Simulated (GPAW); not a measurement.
Runs of GPAW 26.7.0 on ZrSe2. The structure is trigonal, space group P-3m1 (No. 164). Conventional cell: a = 3.798 Å, b = 3.798 Å, c = 6.192 Å, α = 90.00°, β = 90.00°, γ = 120.00°. Zr (site symmetry -3m) is surrounded by 6 Se at 2.68 Å. Se (site symmetry 3m) is surrounded by 3 Zr at 2.68 Å. 

```tsv
task	level	potentials or basis	spin	cell	k mesh	maxiter	optimizer	fmax	max steps	target pressure	other keys	gap on the mesh (eV)	pressure (GPa)	relaxed volume (Å³/atom)	largest force (eV/Å)
relaxation of cell and atoms	PBE+D4	GPAW PAW data sets (gpaw-data 1.2.1), pw	off	relaxed to 2 GPa	8 × 8 × 5	150	BFGS	0.05 eV/Å	40	2 GPa	-	none	1.8	-	0.03
Fermi surface	RPBE	the program's PAW data sets (release 1.2.1) made for this functional, pw	off	as given	5 × 5 × 3	75	-	-	-	-	several, not listed	0.49	4.0	-	0.32
band structure	TASK	GPAW PAW data sets (gpaw-data 1.2.1), pw	SOC, no magnetisation	as given	6 × 6 × 3	150	-	-	-	-	-	1.06	(c)	-	(d)
band structure	M06-L	GPAW PAW data sets (gpaw-data 1.2.1), pw	SOC, no magnetisation	as given	6 × 6 × 3	150	-	-	-	-	-	0.54	2.1	-	(b)
relaxation of cell and atoms	PBEsol+D3(BJ)	PAW data sets generated in the run's folder for this functional, pw	off	relaxed	8 × 8 × 5	150	BFGS	0.02 eV/Å	100	-	-	none	0.0	22.53	-
relaxation of cell and atoms	BLYP+D3	PAW data sets generated in the run's folder for this functional, pw	off	relaxed	6 × 6 × 3	150	FIRE	0.01 eV/Å	60	-	-	0.47	0.0	(a)	0.01
```

Alike in all rows: cutoff (eV) 600; smearing fermi-dirac 0.05 eV.

Q: Fill in the values left out.

A: (a) 26.70; (b) 0.60; (c) 7.8; (d) 0.14.

Caveats: the real-space grid changes only in steps as the cell moves (some runs); an odd mesh through Γ misses points on the zone boundary, where band edges often lie (some runs); spin-orbit coupling was added after a scalar SCF, so levels and gaps hold it while energy, forces, pressure and moments don't (some runs); this program's spin-orbit splittings come out too wide for heavy elements (some runs); the PAW data sets were made with another functional, which shifts forces and pressure a little (some runs); this functional lacks dispersion, which binds the layers, so the pressure and a relaxed spacing across them are unreliable (some runs); the mesh misses the band edges, which the band path finds closer together (some runs).

A k mesh can miss the band edges, and rows without SOC leave out spin-orbit coupling on Se, Zr.

A gap of «none» marks a metal or a gap under the smearing width.

Time and hardware: 6 timed runs behind this took 24 s to 11 min of wall time each (median 5 min), on one thread of various AMD EPYC and Arm Neoverse processors. Among them: TASK band structure, 4.5 min; M06-L band structure, 4.7 min; BLYP+D3 cell relaxation, 5.3 min; PBEsol+D3(BJ) cell relaxation, 7.8 min; PBE+D4 cell relaxation, 11 min. The times give a sense of scale, and aren't a controlled comparison. The hosts were shared with other jobs.
